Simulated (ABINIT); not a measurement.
Input of an ABINIT 10.8.3 (patched build) run:

The input run.abi:

```
# Pseudopotentials
pp_dirpath "./"
pseudos "Ca.GGA_PBE-JTH.xml, F.GGA_PBE-JTH.xml"

# Structure
acell 3.8622172388 3.8622172388 3.8622172388 Angstrom
rprim
     0.0000000000     0.7071067812     0.7071067812
     0.7071067812     0.0000000000     0.7071067812
     0.7071067812     0.7071067812     0.0000000000
ntypat 2
znucl 20 9
natom 3
typat 1 2 2
xred
     0.0000000000     0.0000000000     0.0000000000
     0.7500000000     0.7500000000     0.7500000000
     0.2500000000     0.2500000000     0.2500000000

# Plane-wave basis
ecut 23.0
pawecutdg 45.0

# k points
kptopt 1
ngkpt 3 3 3
nshiftk 1
shiftk 0.0 0.0 0.0

# Exchange and correlation
ixc 11

# Bands and occupations
nband 16
occopt 3
tsmear 0.05 eV

# SCF cycle
nstep 100
tolvrs 1.0e-9

# Output
iomode 3
prtwf 0
prteig 0
prtebands 0
enunit 1
prtden 1
prtvha 1
prtvclmb 1
prtpot 1
```

Potentials or basis: JTH PAW PBE v2.0.

The run is started by

```console
$ abinit run.abi > log 2>&1
```

Question: Predict the pressure.

Answer: 2.0 GPa.

Question: Predict the band gap on the k mesh.

Answer: 7.44 eV, indirect (least direct gap 7.54 eV).

Caveat: the k mesh is coarse (spacing up to 0.66 Å⁻¹), so the values aren't converged; an odd mesh through Γ misses points on the zone boundary, where band edges often lie. Expect the measured gap to be larger: semilocal functionals such as PBE lack the derivative discontinuity.

The PBE single point behind this (3 atoms in its input) took 5.9 s of wall time on one thread of Arm Neoverse V2. The host was shared, so the time is rough.
